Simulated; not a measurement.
The calculation used DFT, PBE, PAW with the program's default frozen-core files, scalar-relativistic.

Each compound is held at the geometry listed; prototypes and MP cells needn't be known phases (conventional cell, sites, settings):

CdTe: P3_121, a = 4.62 Å, b = 4.62 Å, c = 10.50 Å, α = 90.00°, β = 90.00°, γ = 120.00°; Cd 3a (0.000 0.494 0.667), Te 3b (0.000 0.497 0.167); MP-relaxed cell mp-1492; 9×9×4 k mesh, smearing 0.03 eV, no spin
CdS: F-43m, a = 5.82 Å, b = 5.82 Å, c = 5.82 Å, α = 90.00°, β = 90.00°, γ = 90.00°; Cd 4a (0.000 0.000 0.000), S 4c (0.250 0.250 0.250); COD 1011260, reported, may be off; 8×8×8 k mesh, smearing 0.01 eV, no spin
CdSe: F-43m, a = 6.14 Å, b = 6.14 Å, c = 6.14 Å, α = 90.00°, β = 90.00°, γ = 90.00°; Cd 4a (0.000 0.000 0.000), Se 4d (0.250 0.250 0.750); MP-relaxed cell mp-2691; 8×8×8 k mesh, smearing 0.03 eV, no spin
CdTe: F-43m, a = 6.41 Å, b = 6.41 Å, c = 6.41 Å, α = 90.00°, β = 90.00°, γ = 90.00°; Cd 4a (0.000 0.000 0.000), Te 4c (0.250 0.250 0.250); COD 1010539, reported, may be off; 9×9×9 k mesh, smearing 0.08 eV, no spin
CdO: F-43m, a = 5.13 Å, b = 5.13 Å, c = 5.13 Å, α = 90.00°, β = 90.00°, γ = 90.00°; Cd 4a (0.000 0.000 0.000), O 4d (0.250 0.250 0.750); zincblende type, relaxed by us; 13×13×13 k mesh, smearing 0.05 eV, no spin

Semilocal functionals give too small gaps and can close them; gaps under 0.4 eV may also close off the mesh.

Spin–orbit coupling is left out, though it moves levels of the heavy atoms by tenths of an eV or more.

Question: Order by the Bader charge on Cd, lowest value first.
A. CdO (F-43m)
B. CdS (F-43m)
C. CdTe (F-43m)
D. CdTe (P3_121)
E. CdSe (F-43m)

Answer: C (+0.50 e), D (+0.53 e), E (+0.72 e), B (+0.85 e), A (+1.13 e).

Cost: 5 timed runs behind this (inputs of 2 to 6 atoms) needed 18 to 54 s of wall time each (median 24 s), on 1 to 2 threads of various Arm Neoverse and Intel Xeon processors (where recorded). Launch command of the longest: `dft run input.yaml --threads 2 --pin off --max-ram 6144MiB --backend cpu --events-out ev --progress --plain --runs-dir out`. Some hosts were shared with other jobs. The program was a development build.
